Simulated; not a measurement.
All numbers below come from DFT PBE, scalar-relativistic, plane waves, PAW, and for the lanthanide a 4f-in-core norm-conserving potential. Cutoff 690 eV, Γ-centred meshes of about 0.25 Å⁻¹ or finer for metals and 0.3 Å⁻¹ for insulators (2π included), Gaussian smearing. No spin polarisation.

These are static total energies at zero pressure.

Two relaxed structures of SmAg:

A. Space group P4/nmm (No. 129), tetragonal, a = 3.757 Å, c = 7.296 Å. Sm has 5 Ag at 3.15–3.16 Å, 8 Sm at 3.61–3.76 Å and 1 Ag at 4.15 Å; around Ag lie 4 Ag at 3.02 Å, 5 Sm at 3.15–3.16 Å, 4 Ag at 3.76 Å and 1 Sm at 4.15 Å.

B. Space group Pm-3m (No. 221), cubic, a = 3.702 Å. Sm has 8 Ag at 3.21 Å and 6 Sm at 3.70 Å; Ag has 8 Sm at 3.21 Å and 6 Ag at 3.70 Å.

**Question.** Which would you expect to be lower, and how large is the difference?

**Answer.** B is lower, by 110 meV/atom. A has space group P4/nmm (No. 129), 25.7 Å³/atom and no gap on its mesh; B has the caesium chloride type, space group Pm-3m (No. 221), 25.4 Å³/atom and no gap. Counting all near atoms (those within 1.25 times the shortest distance at each site; a plus sign parts nearer from farther groups), A has Sm 5+8, Ag 9+4 and B has Sm 8+6, Ag 8+6. Both come from trial cells of a structure search. B has the structure into which a cell as deposited in COD relaxes.

With atoms moved at random, B came back. A had no clear such test and can be a saddle point.

The lanthanide is trivalent by construction, without f bands, f moments or other valences.

Wall-clock times, where recorded: PBE cell relaxation (4 runs, 2 to 4 atoms), 22 s to 1.9 min each on one thread; PBE phonon run, 13 min on 3 threads. They ran on Arm Neoverse V2. Launch command of the longest: `dft run input.yaml --threads 3 --pin off --max-ram 8448MiB --backend cpu --events-out ev --progress --plain --runs-dir out`. This isn't a like-for-like benchmark. The hosts were shared with other jobs. The program was a development build.
